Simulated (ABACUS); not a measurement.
LaAg under changes of volume

One of the cells (26.579 Å³/atom); the others are scaled copies at fixed shape and fractional positions:

```
La Ag
1.0
     3.76000    0.00000    0.00000
     0.00000    3.76000    0.00000
     0.00000    0.00000    3.76000
La Ag
1 1
Direct
  0.50000 0.50000 0.50000
  0.00000 0.00000 0.00000
```

```yaml
Program: ABACUS 3.10.1
Functional: PBE
Potentials_or_basis: PseudoDojo NC SR 0.4.1 PBE standard
Cutoff: 1510 eV
Density_cutoff: 6041 eV
Basis: plane waves
k_mesh: 7 × 7 × 7
Occupations: fermi-dirac, width 0.05 eV
Spin: no spin polarisation
```

| volume (Å³/atom) | energy over the lowest point (meV/atom) | pressure (GPa) |
| --- | --- | --- |
| 24.984 | ? | ? |
| 25.516 | 42.80 | 5.9 |
| 26.047 | 25.81 | 4.4 |
| 26.579 | 13.48 | 3.1 |
| 27.110 | 5.34 | 1.9 |
| 27.642 | 0.97 | 0.8 |
| 28.173 | 0.00 | -0.2 |

Task: What does the run at 24.984 Å³/atom give?

Result: Energy over the lowest point 64.97 meV/atom; pressure 7.5 GPa.

Worked out: A Birch-Murnaghan fit of order 3 (a polynomial in V^(-2/3)) to the other rows has its minimum at 28.07 Å³/atom with B0 = V·E''(V) = 50 GPa and B' = 4.6. It gives 65.01 meV/atom at 24.984 Å³/atom, against the run's 64.97, and -dE/dV = 7.5 GPa, against 7.5.

Energies are extrapolated to zero smearing.

Run times: 7 timed runs behind this (PBE equation of state; inputs of 2 atoms) needed 14 to 18 s of wall time each (median 14 s), on 4 MPI ranks of Intel Xeon Platinum 8488C (Sapphire Rapids). Launch command: `OMP_NUM_THREADS=1 mpirun -np 4 abacus > log`. The hosts were shared with other jobs, which can slow a run.
